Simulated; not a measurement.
Computed with DFT PBE, scalar-relativistic, plane waves, PAW. All cells share a 420 eV cutoff and Γ-centred k meshes spaced at most about 0.3 Å⁻¹ (about 0.25 or finer for metals, 2π included). No spin polarisation.

Temperature and zero-point effects are left out.

Question: Which of these relaxed structures of Ca2GeN2 is the lowest in energy?
A.

```
Ca Ge N
1.0
     3.19697   -4.19421    0.00000
     3.19697    4.19421    0.00000
     0.00000    0.00000    3.27822
Ca Ge N
2 1 2
Direct
  0.65989 0.34011 0.50000
  0.34011 0.65989 0.50000
  0.00000 0.00000 0.00000
  0.70239 0.70239 0.00000
  0.29762 0.29762 0.00000
```

B.

```
Ca Ge N
1.0
    -1.78243    6.11858    1.86906
     1.78243   -6.11858    1.86906
     1.78243    6.11858   -1.86906
Ca Ge N
2 1 2
Direct
  0.36429 0.02321 0.34109
  0.68212 0.02321 0.65891
  0.11560 0.11560 0.00000
  0.82335 0.96899 0.85436
  0.11463 0.96899 0.14564
```

Answer: B. The other, A, lies 0.61 eV/atom higher. Forms: B Imm2; A Cmmm. Counting N atoms around Ca and Ge (those within 1.25 times the shortest such distance or 1.15 times the sum of covalent radii, 1.27 where that leaves under three; a plus sign parts nearer from farther groups): B has Ca 3+2, Ge 2; A has Ca 4, Ge 2. Both come from invented guesses. The lowest form computed isn't among them: it has space group P4_2/mbc (No. 135), 15.9 Å³/atom, is reached from a Materials Project cell and lies 172 meV/atom below the best shown.

Cells relaxed within their symmetry can be saddle points. Some candidate types were left out of the draw beforehand, so a known form may be missing.
